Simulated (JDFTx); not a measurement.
# Cu3N under changes of volume

One of the cells (13.794 Å³/atom); the others are scaled copies at fixed shape and fractional positions:

```
Cu N
1.0
     3.80700    0.00000    0.00000
     0.00000    3.80700    0.00000
     0.00000    0.00000    3.80700
Cu N
3 1
Direct
  0.00000 0.00000 0.50000
  0.00000 0.50000 0.00000
  0.50000 0.00000 0.00000
  0.00000 0.00000 0.00000
```

* Program: JDFTx 1.7.0 (patched build)
* Functional: PBEsol
* Potentials or basis: PseudoDojo-SR-PBEsol-0.4.1-standard with smoothed tails
* Cutoff: 1252 eV
* Density cutoff: 10014 eV
* k mesh: 7 × 7 × 7
* Occupations: fermi-dirac, width 0.05 eV
* Spin: no spin polarisation

```csv
volume (Å³/atom),energy over the lowest point (meV/atom),pressure (GPa),gap on the mesh (eV)
12.966,?,?,?
13.242,0.00,1.0,0.88
13.518,0.59,-1.7,0.91
13.794,5.66,-4.2,0.94
14.070,14.71,-6.4,0.97
14.346,27.29,-8.3,1.00
14.622,43.02,-10.0,1.02
```

**Question.** What does the run at 12.966 Å³/atom give?

**Answer.** Energy over the lowest point 4.47 meV/atom; pressure 4.2 GPa; gap on the mesh 0.84 eV.

Worked out: A Birch-Murnaghan fit of order 3 (a polynomial in V^(-2/3)) to the other rows has its minimum at 13.34 Å³/atom with B0 = V·E''(V) = 135 GPa and B' = 4.7. It gives 4.45 meV/atom at 12.966 Å³/atom, against the run's 4.47, and -dE/dV = 4.2 GPa, against 4.2. A straight line through the other rows of the gap, of slope 1.44 eV per unit of ln V, extrapolates to 0.85 eV, against the run's 0.84.

Energies are extrapolated to zero smearing.

Caveats: an odd mesh through Γ misses points on the zone boundary, where band edges often lie.

Timing: 7 timed runs behind this (PBEsol equation of state; inputs of 4 atoms) needed 87 to 89 s of wall time each (median 88 s), on one thread of Intel Xeon 6975P-C (Granite Rapids). Launch command: `jdftx -c 1 -i Cu3N.in -o Cu3N.out`. The hosts were shared, so the times are rough.
